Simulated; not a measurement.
AlAs: As on an Al site

Theory: DFT PBE, scalar-relativistic, plane waves, PAW. Run with 420 eV cutoff, 2×2×2 k-mesh, shifted by half a step, Gaussian smearing of 0.01 eV, collinear spin in charge +1 alone.

Host crystal, relaxed:

```
Al As
1.0
     4.04165    0.00000    0.00000
    -2.02083    3.50017    0.00000
     0.00000    0.00000    6.64117
Al As
2 2
Cartesian
  0.0000 2.3334 0.0046
  2.0208 1.1667 3.3252
  0.0000 2.3334 2.4925
  2.0208 1.1667 5.8130
```

Supercell of 36 atoms, rows in host cell vectors: -1 -2 1; 2 1 1; -1 1 1. Atoms relax at the host's cell from a start displaced at random by 0.05 Å near the defect, so other minima may exist. The cell is small, so energies carry finite-size errors of tenths of an eV. The host's Kohn–Sham gap is 1.70 eV. Atoms are taken from and returned to the elements' standard states. Charged cells are corrected for image charges with the computed static dielectric tensor (mean 11.5) and aligned with the host's potential at far atoms (alignment terms reach 0.20 eV). No band-filling term is added, and the Fermi level counts from the host's valence band top.

Defect: As on an Al site at (0.333, 0.667, 0.001) of the host cell.

Problem. What is the formation energy of the neutral defect?

Solution. 2.09 eV.

Problem. Does the neutral defect carry a moment, and how do its surroundings relax?

Solution. The neutral run had no spin polarisation, so a moment wasn't tested. The nearest neighbours before are 3 As at 2.48 Å, 1 As at 2.49 Å; after relaxation the atoms near the site are 1 As at 2.60 Å, 2 As at 2.61 Å, 1 As at 2.63 Å; the largest move is 0.14 Å.

Problem. Charges +2, +1, 0 were computed. Which is stable where in the gap?

Solution. Among the charges computed the stable one is +1 at the valence band top, changing to 0 at 0.49 eV. In charge +1 the cell has partly filled bands: a level of the defect may be part filled, the carrier may sit in the host's bands, or levels may cross between the k points, so transitions that involve it are doubtful. Levels between neighbouring charges: (+2/+1) -0.06 eV, (+1/0) 0.49 eV.

Time and hardware: 6 of the runs behind this took 1.9 s to 6.1 min of wall time each (median 65 s), on 1 to 4 threads of Arm Neoverse V2 or Intel Xeon 6975P-C (Granite Rapids), where recorded. Among them: PBE single point, 5.8 s on 4 threads; PBE relaxation (3 runs), 1.9 to 6.1 min each on 4 threads. Launch command of the longest: `dft run input.yaml --threads 4 --pin off --max-ram 10240MiB --backend cpu --events-out ev --progress --plain --runs-dir out`. Each time covers all that its run computed. Some machines were shared with other jobs. The program was a development build.
